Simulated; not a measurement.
**In2HgS4: a short molecular-dynamics run**

A trajectory of In2HgS4, a database structure with 14 atoms that was not relaxed first: 20 steps of 1 fs at constant energy, with velocities drawn for 2000 K.

Method: DFT PBE, plane waves, PAW, scalar-relativistic, no spin polarisation.

## Step 1: The structure to begin with

The cell holds 14 atoms (Hg2In4S8): a = 7.676 Å, b = 7.676 Å, c = 7.676 Å, α = 60.00°, β = 60.00°, γ = 60.00°.

Structure file:

```cif
data_structure
_symmetry_space_group_name_H-M 'P 1'
_symmetry_Int_Tables_number 1
_cell_length_a 7.6764
_cell_length_b 7.6764
_cell_length_c 7.6764
_cell_angle_alpha 60.000
_cell_angle_beta 60.000
_cell_angle_gamma 60.000
_cell_volume 319.86
loop_
_atom_site_label
_atom_site_type_symbol
_atom_site_fract_x
_atom_site_fract_y
_atom_site_fract_z
_atom_site_occupancy
Hg1 Hg 0.00000 0.00000 0.00000 1
Hg2 Hg 0.25000 0.25000 0.25000 1
In1 In 0.62500 0.62500 0.62500 1
In2 In 0.12500 0.62500 0.62500 1
In3 In 0.62500 0.62500 0.12500 1
In4 In 0.62500 0.12500 0.62500 1
S1 S 0.38800 0.38800 0.38800 1
S2 S 0.41400 0.86200 0.86200 1
S3 S 0.38800 0.38800 0.83600 1
S4 S 0.86200 0.41400 0.86200 1
S5 S 0.83600 0.38800 0.38800 1
S6 S 0.86200 0.86200 0.86200 1
S7 S 0.38800 0.83600 0.38800 1
S8 S 0.86200 0.86200 0.41400 1
```

## Step 2: The run

input.yaml reads:

```yaml
crystal:
  lattice:
    - [0.0, 5.428066, 5.428066]
    - [5.428066, 0.0, 5.428066]
    - [5.428066, 5.428066, 0.0]
  atoms:
    - { symbol: Hg, position: [0.0, 0.0, 0.0] }
    - { symbol: Hg, position: [0.25, 0.25, 0.25] }
    - { symbol: In, position: [0.625, 0.625, 0.625] }
    - { symbol: In, position: [0.125, 0.625, 0.625] }
    - { symbol: In, position: [0.625, 0.625, 0.125] }
    - { symbol: In, position: [0.625, 0.125, 0.625] }
    - { symbol: S, position: [0.388, 0.388, 0.388] }
    - { symbol: S, position: [0.414, 0.862, 0.862] }
    - { symbol: S, position: [0.388, 0.388, 0.836] }
    - { symbol: S, position: [0.862, 0.414, 0.862] }
    - { symbol: S, position: [0.836, 0.388, 0.388] }
    - { symbol: S, position: [0.862, 0.862, 0.862] }
    - { symbol: S, position: [0.388, 0.836, 0.388] }
    - { symbol: S, position: [0.862, 0.862, 0.414] }
kpoints:
  mp_grid: { grid: [3, 3, 3] }
magnetization:
  spin_polarized: false
scf:
  occupations: { method: cold, width: 0.15 }
hamiltonian:
  pseudopotentials: { kind: paw }
  xc: pbe
basis:
  ecutwfc: 420
md:
  timestep: 1.0
  n_steps: 20
  ensemble: nve
  temperature: 2000.0
  initial_velocities: maxwell_boltzmann
  seed: 758861
```

Run with:

```bash
> dft run input.yaml --threads 2 --pin off --max-ram 2560MiB --backend cpu --events-out ev --progress --plain --runs-dir out
```

Output:

```text
Warning: md: disabling space-group detection — thermal motion breaks the input geometry's symmetry, so no spatial operation reduces the k-mesh or symmetrises the density; time reversal is kept, so that k and −k are solved as one point where they differ and the mesh holds both, and exact exchange and, on two spinor components, a DFT+U term hold to it where the run has them: on two components no moment then forms, and a state that bears one, which a typed moment (crystal.atoms[].spin; refused beside efield: under a hybrid functional) reaches, can lie lower, under hf by electronvolts; crystal.symmetry.detect: false (a key that needs symmetry detection or time reversal refuses this as the deck is read) with time_reversal: false beside it drops time reversal too
Warning: RAYON_NUM_THREADS=2 ignored (pool sized by the plan → 2); use --threads N
Engine: dft, aarch64-unknown-linux-gnu
Pseudopotentials: kind: paw
Pseudopotential: Hg, paw, valence charge 20, recommended cutoff 420 eV (normal), Hg.paw
Pseudopotential: In, paw, valence charge 13, recommended cutoff 420 eV (normal), In.paw
Pseudopotential: S, paw, valence charge 6, recommended cutoff 420 eV (normal), S.paw
Functional definition: PBE
  parameter kappa = 0.804
  parameter beta = 0.06672455060314922
  exchange = pbe_x(kappa = kappa, mu = beta*pi^2/3)
  correlation = pbe_c(beta = beta)
Crystal: 14 atoms, lattice volume = 319.864 Å³
Basis set: ecut = 420 eV, 6231 PW (Γ), exchange–correlation on 108×108×108 points (8 copies of the dense FFT grid, shifted against one another)
Bands: 84, of which v1, the nominal top of the filled ones, is band 70 counted from 1 (69 counted from 0)
Symmetry: 1 space group operations
k-points: 14 of 27 (time reversal used)
Non-local potential: Hg, projectors of the file, l = 0: 3, l = 1: 2, l = 2: 2, l = 3: 1
Non-local potential: In, projectors of the file, l = 0: 2, l = 1: 2, l = 2: 2, l = 3: 2
Non-local potential: S, projectors of the file, l = 0: 2, l = 1: 2, l = 2: 2
PAW form: soft (Blöchl's): semilocal exchange-correlation on the pseudo side does not see the compensation charge
PAW one-centre angular grid: Hg, 590 points (default); XC on 64 Gauss nodes
PAW one-centre angular grid: In, 590 points (default); XC on 64 Gauss nodes
PAW one-centre angular grid: S, 110 points (default); XC on 64 Gauss nodes
Initial density: superposition of atomic densities (neutral atoms: chi_scale 0, normalization atom), corrected by the library's trained network
Initial wavefunctions: pseudopotential atomic-orbital guess
Functional: x = pbe(κ = 0.804, μ = 0.2195149727645171), c = pbe(β = 0.06672455060314922)
SCF iter   1: F=—  HF=-57240.816800 eV  |F-HF|=—  |Δ(HF+E_count)|=         —  Δρ=6.90e-4  dr2=1.87e-3  ethr=1.77e-3  ⟨swp⟩=7.8  Hψ=4667  notcnv=0
preconditioner: auto → Resta (q_TF=auto, 2.377 Å⁻¹)  ε∞=4.5  [insulator: Δε(μ)=0.616 eV  Ē_g=12.411 eV  σ=0.150 eV  W_gap=0.98  n_scr=64 (ndim 8)  ℏωp=23.1 eV  f_vac=0.053  D(μ)=0.00/eV (n_scr^D=0)  ε∞_Penn≈4.5]
SCF iter   2: F=—  HF=-57240.820114 eV  |F-HF|=—  |Δ(HF+E_count)|=   2.59e-3  S|Δr|=   1.47e-3  Δρ=4.14e-4  dr2=4.98e-4  ethr=1.33e-6  ⟨swp⟩=3.1  Hψ=2586  notcnv=0
SCF iter   3: F=—  HF=-57240.821863 eV  |F-HF|=—  |Δ(HF+E_count)|=   5.26e-4  S|Δr|=   2.52e-3  Δρ=1.38e-4  dr2=4.38e-5  ethr=3.56e-7  ⟨swp⟩=2.0  Hψ=1650  notcnv=0
SCF iter   4: F=—  HF=-57240.822053 eV  |F-HF|=—  |Δ(HF+E_count)|=   1.29e-4  S|Δr|=   1.23e-4  Δρ=4.54e-5  dr2=7.27e-6  ethr=3.13e-8  ⟨swp⟩=2.0  Hψ=1656  notcnv=0
SCF iter   5: F=—  HF=-57240.822003 eV  |F-HF|=—  |Δ(HF+E_count)|=   4.70e-5  S|Δr|=   5.74e-6  Δρ=1.13e-5  dr2=6.87e-7  ethr=5.19e-9  ⟨swp⟩=2.0  Hψ=1656  notcnv=0
SCF iter   6: F=—  HF=-57240.821973 eV  |F-HF|=—  |Δ(HF+E_count)|=   8.31e-7  S|Δr|=   6.36e-5  Δρ=4.45e-6  dr2=7.66e-8  ethr=4.91e-10  ⟨swp⟩=2.0  Hψ=1646  notcnv=0
SCF iter   7: F=-57240.821971 eV  HF=-57240.821971 eV  |F-HF|=2.62e-10  |Δ(HF+E_count)|=   8.97e-8  S|Δr|=   5.35e-6  Δρ=9.92e-7  dr2=5.62e-9  ethr=1.00e-11  ⟨swp⟩=4.4  Hψ=3890  notcnv=0
Mixer restart at iter 7: flushing history
SCF iter   8: F=—  HF=-57240.842211 eV  |F-HF|=—  |Δ(HF+E_count)|=         —  Δρ=1.32e-5  dr2=5.33e-7  ethr=4.02e-12  ⟨swp⟩=2.4  Hψ=1931  notcnv=0
SCF iter   9: F=—  HF=-57240.842211 eV  |F-HF|=—  |Δ(HF+E_count)|=   4.62e-8  S|Δr|=   4.64e-9  Δρ=5.25e-6  dr2=9.18e-8  ethr=4.02e-12  ⟨swp⟩=3.9  Hψ=2988  notcnv=0
SCF iter  10: F=-57240.842211 eV  HF=-57240.842211 eV  |F-HF|=1.48e-9  |Δ(HF+E_count)|=   2.59e-8  S|Δr|=   2.24e-9  Δρ=9.47e-7  dr2=4.20e-9  ethr=4.02e-12  ⟨swp⟩=2.0  Hψ=4159  notcnv=0
SCF 1 converged in 10 iterations: F = -57240.842211 eV  dr2 = 4.20e-9
md step     0: t =     0.00 fs  T =  2000.0 K  F+E_penalty+E_count = -57240.84221183 eV  E_kin = 3.360760 eV  conserved = -57237.48145186 eV  (10 SCF iters)
Initial density: handed on by an earlier stage of this run
Initial wavefunctions: those handed on with the density
iter 1 solved again at ethr=1.17e-6 eV; its pass at ethr=3.10e-3 eV (dr2=1.64e-3 eV) is discarded
SCF iter   1: F=—  HF=-57240.810458 eV  |F-HF|=—  |Δ(HF+E_count)|=         —  Δρ=8.16e-4  dr2=1.62e-3  ethr=1.17e-6  ⟨swp⟩=2.5  Hψ=6236  notcnv=0
preconditioner: auto → Resta (q_TF=auto, 2.377 Å⁻¹)  ε∞=4.5  [insulator: Δε(μ)=0.621 eV  Ē_g=12.409 eV  σ=0.150 eV  W_gap=0.98  n_scr=64 (ndim 8)  ℏωp=23.1 eV  f_vac=0.051  D(μ)=-0.00/eV (n_scr^D=0)  ε∞_Penn≈4.5]
SCF iter   2: F=—  HF=-57240.810073 eV  |F-HF|=—  |Δ(HF+E_count)|=   3.59e-4  S|Δr|=   5.23e-5  Δρ=4.02e-4  dr2=3.92e-4  ethr=1.15e-6  ⟨swp⟩=2.1  Hψ=1417  notcnv=0
SCF iter   3: F=—  HF=-57240.810021 eV  |F-HF|=—  |Δ(HF+E_count)|=   6.64e-5  S|Δr|=   2.87e-5  Δρ=7.71e-5  dr2=2.47e-5  ethr=2.80e-7  ⟨swp⟩=2.9  Hψ=2060  notcnv=0
SCF iter   4: F=—  HF=-57240.810008 eV  |F-HF|=—  |Δ(HF+E_count)|=   1.17e-6  S|Δr|=   2.25e-5  Δρ=1.86e-5  dr2=1.69e-6  ethr=1.76e-8  ⟨swp⟩=2.0  Hψ=1413  notcnv=0
SCF iter   5: F=—  HF=-57240.809925 eV  |F-HF|=—  |Δ(HF+E_count)|=   8.60e-5  S|Δr|=   6.21e-6  Δρ=6.69e-6  dr2=2.66e-7  ethr=1.21e-9  ⟨swp⟩=2.0  Hψ=1708  notcnv=0
SCF iter   6: F=—  HF=-57240.809926 eV  |F-HF|=—  |Δ(HF+E_count)|=   1.43e-7  S|Δr|=   8.26e-8  Δρ=2.03e-6  dr2=2.11e-8  ethr=1.90e-10  ⟨swp⟩=2.4  Hψ=1847  notcnv=0
SCF iter   7: F=-57240.809925 eV  HF=-57240.809925 eV  |F-HF|=6.55e-10  |Δ(HF+E_count)|=   2.63e-8  S|Δr|=   1.48e-6  Δρ=6.56e-7  dr2=2.22e-9  ethr=1.00e-11  ⟨swp⟩=4.0  Hψ=3672  notcnv=0
Mixer restart at iter 7: flushing history
SCF iter   8: F=—  HF=-57240.830273 eV  |F-HF|=—  |Δ(HF+E_count)|=         —  Δρ=1.34e-5  dr2=5.56e-7  ethr=1.59e-12  ⟨swp⟩=2.0  Hψ=1764  notcnv=0
```

## Step 3: More of the same log

Output, continued:

```text
SCF iter   9: F=—  HF=-57240.830273 eV  |F-HF|=—  |Δ(HF+E_count)|=   5.99e-8  S|Δr|=   4.82e-9  Δρ=5.36e-6  dr2=9.52e-8  ethr=1.59e-12  ⟨swp⟩=4.0  Hψ=3183  notcnv=0
SCF iter  10: F=-57240.830273 eV  HF=-57240.830273 eV  |F-HF|=1.95e-9  |Δ(HF+E_count)|=   2.63e-8  S|Δr|=   2.28e-9  Δρ=9.67e-7  dr2=4.21e-9  ethr=1.59e-12  ⟨swp⟩=2.0  Hψ=4190  notcnv=0
SCF 2 converged in 10 iterations: F = -57240.830273 eV  dr2 = 4.21e-9
md step     1: t =     1.00 fs  T =  1992.9 K  F+E_penalty+E_count = -57240.83027382 eV  E_kin = 3.348830 eV  conserved = -57237.48144386 eV  (10 SCF iters)
iter 1 solved again at ethr=1.17e-6 eV; its pass at ethr=3.10e-3 eV (dr2=1.63e-3 eV) is discarded
SCF iter   1: F=—  HF=-57240.791851 eV  |F-HF|=—  |Δ(HF+E_count)|=         —  Δρ=8.14e-4  dr2=1.61e-3  ethr=1.17e-6  ⟨swp⟩=2.6  Hψ=6320  notcnv=0
preconditioner: auto → Resta (q_TF=auto, 2.377 Å⁻¹)  ε∞=4.5  [insulator: Δε(μ)=0.619 eV  Ē_g=12.408 eV  σ=0.150 eV  W_gap=0.98  n_scr=64 (ndim 8)  ℏωp=23.1 eV  f_vac=0.051  D(μ)=-0.00/eV (n_scr^D=0)  ε∞_Penn≈4.5]
SCF iter   2: F=—  HF=-57240.791399 eV  |F-HF|=—  |Δ(HF+E_count)|=   3.51e-4  S|Δr|=   2.08e-4  Δρ=4.01e-4  dr2=3.90e-4  ethr=1.15e-6  ⟨swp⟩=2.1  Hψ=1416  notcnv=0
SCF iter   3: F=—  HF=-57240.791311 eV  |F-HF|=—  |Δ(HF+E_count)|=   5.53e-5  S|Δr|=   6.64e-5  Δρ=7.69e-5  dr2=2.46e-5  ethr=2.79e-7  ⟨swp⟩=2.9  Hψ=2060  notcnv=0
SCF iter   4: F=—  HF=-57240.791268 eV  |F-HF|=—  |Δ(HF+E_count)|=   1.50e-5  S|Δr|=   5.82e-5  Δρ=1.85e-5  dr2=1.69e-6  ethr=1.75e-8  ⟨swp⟩=2.0  Hψ=1416  notcnv=0
SCF iter   5: F=—  HF=-57240.791193 eV  |F-HF|=—  |Δ(HF+E_count)|=   7.87e-5  S|Δr|=   8.80e-6  Δρ=6.67e-6  dr2=2.65e-7  ethr=1.20e-9  ⟨swp⟩=2.1  Hψ=1734  notcnv=0
SCF iter   6: F=—  HF=-57240.791192 eV  |F-HF|=—  |Δ(HF+E_count)|=   1.44e-7  S|Δr|=   2.99e-6  Δρ=2.03e-6  dr2=2.11e-8  ethr=1.89e-10  ⟨swp⟩=2.4  Hψ=1845  notcnv=0
SCF iter   7: F=-57240.791191 eV  HF=-57240.791191 eV  |F-HF|=6.91e-10  |Δ(HF+E_count)|=   2.65e-8  S|Δr|=   1.95e-6  Δρ=6.52e-7  dr2=2.20e-9  ethr=1.00e-11  ⟨swp⟩=4.0  Hψ=3668  notcnv=0
Mixer restart at iter 7: flushing history
SCF iter   8: F=—  HF=-57240.811854 eV  |F-HF|=—  |Δ(HF+E_count)|=         —  Δρ=1.36e-5  dr2=5.75e-7  ethr=1.57e-12  ⟨swp⟩=2.0  Hψ=1764  notcnv=0
SCF iter   9: F=—  HF=-57240.811854 eV  |F-HF|=—  |Δ(HF+E_count)|=   6.21e-8  S|Δr|=   4.96e-9  Δρ=5.46e-6  dr2=9.90e-8  ethr=1.57e-12  ⟨swp⟩=4.0  Hψ=3187  notcnv=0
SCF iter  10: F=-57240.811854 eV  HF=-57240.811854 eV  |F-HF|=1.96e-9  |Δ(HF+E_count)|=   2.74e-8  S|Δr|=   2.37e-9  Δρ=9.83e-7  dr2=4.38e-9  ethr=1.57e-12  ⟨swp⟩=2.0  Hψ=4217  notcnv=0
SCF 3 converged in 10 iterations: F = -57240.811854 eV  dr2 = 4.38e-9
md step     2: t =     2.00 fs  T =  1981.9 K  F+E_penalty+E_count = -57240.81185420 eV  E_kin = 3.330422 eV  conserved = -57237.48143253 eV  (10 SCF iters)
[... from here on, the SCF cycles and remarks between the steps are left out ...]
md step     3: t =     3.00 fs  T =  1967.3 K  F+E_penalty+E_count = -57240.78714659 eV  E_kin = 3.305729 eV  conserved = -57237.48141801 eV  (10 SCF iters)
md step     4: t =     4.00 fs  T =  1949.0 K  F+E_penalty+E_count = -57240.75639541 eV  E_kin = 3.274995 eV  conserved = -57237.48140042 eV  (10 SCF iters)
md step     5: t =     5.00 fs  T =  1927.3 K  F+E_penalty+E_count = -57240.71989386 eV  E_kin = 3.238514 eV  conserved = -57237.48137984 eV  (6 SCF iters)
md step     6: t =     6.00 fs  T =  1902.3 K  F+E_penalty+E_count = -57240.67798200 eV  E_kin = 3.196626 eV  conserved = -57237.48135639 eV  (5 SCF iters)
md step     7: t =     7.00 fs  T =  1874.4 K  F+E_penalty+E_count = -57240.63104472 eV  E_kin = 3.149715 eV  conserved = -57237.48133019 eV  (6 SCF iters)
md step     8: t =     8.00 fs  T =  1843.8 K  F+E_penalty+E_count = -57240.57950962 eV  E_kin = 3.098208 eV  conserved = -57237.48130133 eV  (7 SCF iters)
md step     9: t =     9.00 fs  T =  1810.6 K  F+E_penalty+E_count = -57240.52384458 eV  E_kin = 3.042575 eV  conserved = -57237.48126993 eV  (7 SCF iters)
md step    10: t =    10.00 fs  T =  1775.4 K  F+E_penalty+E_count = -57240.46455495 eV  E_kin = 2.983319 eV  conserved = -57237.48123625 eV  (11 SCF iters)
md step    11: t =    11.00 fs  T =  1738.3 K  F+E_penalty+E_count = -57240.40217996 eV  E_kin = 2.920979 eV  conserved = -57237.48120055 eV  (7 SCF iters)
md step    12: t =    12.00 fs  T =  1699.7 K  F+E_penalty+E_count = -57240.33728825 eV  E_kin = 2.856125 eV  conserved = -57237.48116317 eV  (7 SCF iters)
md step    13: t =    13.00 fs  T =  1660.0 K  F+E_penalty+E_count = -57240.27047221 eV  E_kin = 2.789348 eV  conserved = -57237.48112451 eV  (7 SCF iters)
md step    14: t =    14.00 fs  T =  1619.4 K  F+E_penalty+E_count = -57240.20234103 eV  E_kin = 2.721256 eV  conserved = -57237.48108510 eV  (7 SCF iters)
md step    15: t =    15.00 fs  T =  1578.5 K  F+E_penalty+E_count = -57240.13351229 eV  E_kin = 2.652467 eV  conserved = -57237.48104561 eV  (7 SCF iters)
md step    16: t =    16.00 fs  T =  1537.5 K  F+E_penalty+E_count = -57240.06460218 eV  E_kin = 2.583595 eV  conserved = -57237.48100685 eV  (8 SCF iters)
md step    17: t =    17.00 fs  T =  1496.8 K  F+E_penalty+E_count = -57239.99621435 eV  E_kin = 2.515245 eV  conserved = -57237.48096958 eV  (8 SCF iters)
md step    18: t =    18.00 fs  T =  1456.8 K  F+E_penalty+E_count = -57239.92892780 eV  E_kin = 2.447993 eV  conserved = -57237.48093452 eV  (8 SCF iters)
md step    19: t =    19.00 fs  T =  1417.8 K  F+E_penalty+E_count = -57239.86328413 eV  E_kin = 2.382382 eV  conserved = -57237.48090249 eV  (8 SCF iters)
iter 1 solved again at ethr=7.25e-7 eV; its pass at ethr=3.10e-3 eV (dr2=1.01e-3 eV) is discarded
SCF iter   1: F=—  HF=-57239.709653 eV  |F-HF|=—  |Δ(HF+E_count)|=         —  Δρ=6.56e-4  dr2=1.05e-3  ethr=7.25e-7  ⟨swp⟩=2.1  Hψ=6524  notcnv=0
preconditioner: auto → Resta (q_TF=auto, 2.377 Å⁻¹)  ε∞=4.5  [insulator: Δε(μ)=0.492 eV  Ē_g=12.387 eV  σ=0.150 eV  W_gap=0.91  n_scr=64 (ndim 8)  ℏωp=23.1 eV  f_vac=0.047  D(μ)=-0.00/eV (n_scr^D=0)  ε∞_Penn≈4.5]
SCF iter   2: F=—  HF=-57239.704740 eV  |F-HF|=—  |Δ(HF+E_count)|=   2.15e-4  S|Δr|=   9.67e-3  Δρ=3.14e-4  dr2=2.15e-4  ethr=7.25e-7  ⟨swp⟩=2.6  Hψ=2093  notcnv=0
SCF iter   3: F=—  HF=-57239.702616 eV  |F-HF|=—  |Δ(HF+E_count)|=   2.68e-5  S|Δr|=   4.32e-3  Δρ=7.02e-5  dr2=1.78e-5  ethr=1.54e-7  ⟨swp⟩=2.9  Hψ=2061  notcnv=0
SCF iter   4: F=—  HF=-57239.701643 eV  |F-HF|=—  |Δ(HF+E_count)|=   6.94e-6  S|Δr|=   1.99e-3  Δρ=1.46e-5  dr2=9.73e-7  ethr=1.27e-8  ⟨swp⟩=2.0  Hψ=1431  notcnv=0
SCF iter   5: F=—  HF=-57239.701607 eV  |F-HF|=—  |Δ(HF+E_count)|=   7.85e-5  S|Δr|=   8.76e-5  Δρ=5.14e-6  dr2=1.38e-7  ethr=6.95e-10  ⟨swp⟩=2.0  Hψ=1712  notcnv=0
SCF iter   6: F=-57239.701566 eV  HF=-57239.701566 eV  |F-HF|=4.23e-9  |Δ(HF+E_count)|=   1.69e-7  S|Δr|=   8.61e-5  Δρ=1.57e-6  dr2=1.36e-8  ethr=1.00e-11  ⟨swp⟩=2.9  Hψ=4812  notcnv=0
Mixer restart at iter 6: flushing history
SCF iter   7: F=—  HF=-57239.799777 eV  |F-HF|=—  |Δ(HF+E_count)|=         —  Δρ=6.95e-5  dr2=1.74e-5  ethr=9.70e-12  ⟨swp⟩=2.0  Hψ=1753  notcnv=0
SCF iter   8: F=—  HF=-57239.799775 eV  |F-HF|=—  |Δ(HF+E_count)|=   2.20e-6  S|Δr|=   5.82e-8  Δρ=2.94e-5  dr2=3.30e-6  ethr=9.70e-12  ⟨swp⟩=4.0  Hψ=3556  notcnv=0
SCF iter   9: F=—  HF=-57239.799774 eV  |F-HF|=—  |Δ(HF+E_count)|=   8.82e-7  S|Δr|=   2.58e-8  Δρ=5.62e-6  dr2=1.85e-7  ethr=9.70e-12  ⟨swp⟩=3.6  Hψ=2765  notcnv=0
SCF iter  10: F=—  HF=-57239.799774 eV  |F-HF|=—  |Δ(HF+E_count)|=   4.70e-8  S|Δr|=  9.26e-11  Δρ=2.76e-6  dr2=3.95e-8  ethr=9.70e-12  ⟨swp⟩=3.2  Hψ=2302  notcnv=0
SCF iter  11: F=-57239.799774 eV  HF=-57239.799774 eV  |F-HF|=1.92e-9  |Δ(HF+E_count)|=   1.06e-9  S|Δr|=  9.99e-10  Δρ=8.09e-7  dr2=3.95e-9  ethr=9.70e-12  ⟨swp⟩=4.0  Hψ=3700  notcnv=0
SCF 21 converged in 11 iterations: F = -57239.799774 eV  dr2 = 3.95e-9
md step    20: t =    20.00 fs  T =  1380.0 K  F+E_penalty+E_count = -57239.79977478 eV  E_kin = 2.318900 eV  conserved = -57237.48087438 eV  (11 SCF iters)
SCF converged after 11 iterations
Stability not checked: this state was not tested for a lower state beside it, because cold or Methfessel-Paxton smearing, or corrected tetrahedra, fill the levels in a way that the test cannot read (fill_not_monotonic; see scf.lower_state_search)
Free energy (F): -57239.799774 eV
F+E_penalty+E_count: -57239.799775 eV  (lagrangian_ev)
Harris-Foulkes:  -57239.799774 eV  (|F-HF|=1.92e-9)
Internal energy: -57239.799774 eV  (E = F + TS)
E sigma→0 (E₀):  -57239.799774 eV
Fermi energy:    7.643878 eV
Smearing:        width narrowed from 0.1500 eV (input) to 0.0637 eV after iteration 6, whose occupations did not sum to the number of electrons (Fermi level in a gap)
Step filling:    the computed levels leave a gap of 0.4846 eV = 7.6 smearing widths at the electron count; against every level under it full and every level over it empty, smearing changes F+E_penalty+E_count by -1.73e-8 meV and its σ→0 estimate by -9.31e-7 meV
--- Per-component energies (eV) ---
  E_band       = -1155.559606
  E_kinetic    = 3044.585747
  E_local      = -12838.587267  (includes V_loc(G=0)·N_el)
  E_nonlocal   = 1852.343764
  E_hartree    = 5279.734719
  E_xc         = -2077.348296
  E_vxc        = -1620.282209  (∫ρ·V_xc dr)
  E_paw        = -41323.850940  (= ΣΔE_a)
  E_vpaw       = -2153.095192  (= ΣTr[D̂ρ^β])
  E_aug_tail   = 0.001995  (compensation charges beyond the density's cutoff)
  E_ewald      = -11176.679497
  E_smearing   = 0.000000  (= −TS)
  E_closure    = 0.000000  (closes the sum)
  E_count      = -0.000000  (occupations off the electron count; not in F)
  Σ components = -57239.799774   (vs F -57239.799774, Δ=0.00e0)
--- Forces (eV/Å), atoms counted from 1 ---
  atom   1  Hg    -0.03061362     0.61316559    -0.15325784
  atom   2  Hg     0.05551962     0.07782090    -0.25897457
  atom   3  In    -1.54037635     0.52359011     0.38590610
  atom   4  In    -1.00176177     1.34141294     0.67342793
  atom   5  In    -0.47090345     0.65344170    -0.64864632
  atom   6  In    -2.64621197    -0.87589686     0.37375345
  atom   7  S      0.48278076     0.64245948     0.06976308
  atom   8  S      1.57920150    -0.50429688    -0.69512857
  atom   9  S      2.67283766    -0.58706153    -0.32004850
  atom  10  S     -0.45275960     0.08889766     0.08258058
  atom  11  S      0.24613052     0.05733123     0.49287352
  atom  12  S      0.00199095     0.71100019     0.19804054
  atom  13  S      1.05258727    -1.22511571    -0.42039459
  atom  14  S      0.05159399    -1.51675347     0.22010141
  max |Σ_I F_I| component: 1.55e-5 eV/Å
--- MD trajectory: 20 steps, t = 0.0 → 20.0 fs ---
  final state: T = 1380.0 K   F+E_penalty+E_count = -57239.79977478 eV   E_kin = 2.318900 eV
  conserved energy: peak-to-peak 5.775e-4 eV (4.125e-5 eV/atom) over 20.0 fs
```

Run time: 22 min. Hardware: 2 threads of an Arm CPU, shared host; peak memory 0.91 GiB.

## Step 4: The trajectory

One step in 2; energies are changes from step 0; msd is the mean square displacement from the start, the centre of mass held:

```csv
time (fs),T (K),potential energy change (meV/atom),total energy change (meV/atom),msd S (Å²),msd In (Å²),msd Hg (Å²)
0.0,2000,0.0,0.00,0.000,0.000,0.000
2.0,1982,2.2,0.00,0.001,0.000,0.000
4.0,1949,6.1,0.00,0.002,0.001,0.000
6.0,1902,11.7,0.01,0.005,0.002,0.001
8.0,1844,18.8,0.01,0.009,0.003,0.001
10.0,1775,27.0,0.02,0.013,0.005,0.002
12.0,1700,36.1,0.02,0.018,0.007,0.003
14.0,1619,45.7,0.03,0.024,0.009,0.004
16.0,1538,55.5,0.03,0.031,0.011,0.005
18.0,1457,65.2,0.04,0.038,0.014,0.006
20.0,1380,74.5,0.04,0.045,0.017,0.007
```

time (fs), T (K) and a bar:
```
      0.0       2000 ##############################
      1.0       1993 ##############################
      2.0       1982 #############################
      3.0       1967 ############################
      4.0       1949 ############################
      5.0       1927 ##########################
      6.0       1902 #########################
      7.0       1874 ########################
      8.0       1844 ######################
      9.0       1811 #####################
     10.0       1775 ###################
     11.0       1738 #################
     12.0       1700 ###############
     13.0       1660 ##############
     14.0       1619 ############
     15.0       1578 ##########
     16.0       1538 ########
     17.0       1497 ######
     18.0       1457 ####
     19.0       1418 ##
     20.0       1380
```

Pair distribution over the second half of the run:

```csv
r (Å),g In–S,g Hg–S
0.68,0.00,0.00
0.84,0.00,0.00
1.00,0.00,0.00
1.16,0.00,0.00
1.32,0.00,0.00
1.48,0.00,0.00
1.64,0.00,0.00
1.80,0.00,0.00
1.96,0.00,0.00
2.12,0.00,0.00
2.28,0.50,0.00
2.44,5.65,3.30
2.60,7.62,7.00
2.76,3.77,1.66
2.92,0.34,0.00
3.08,0.00,0.00
```

First peaks of g(r) (not always the tallest), and, where a minimum follows, the mean number of second-named atoms round a first-named one up to the next minimum:

```csv
pair,peak (Å),height,minimum (Å),neighbours
In–S,2.52,8.3,-,-
Hg–S,2.52,7.5,-,-
```

[end of part 1 of 2]
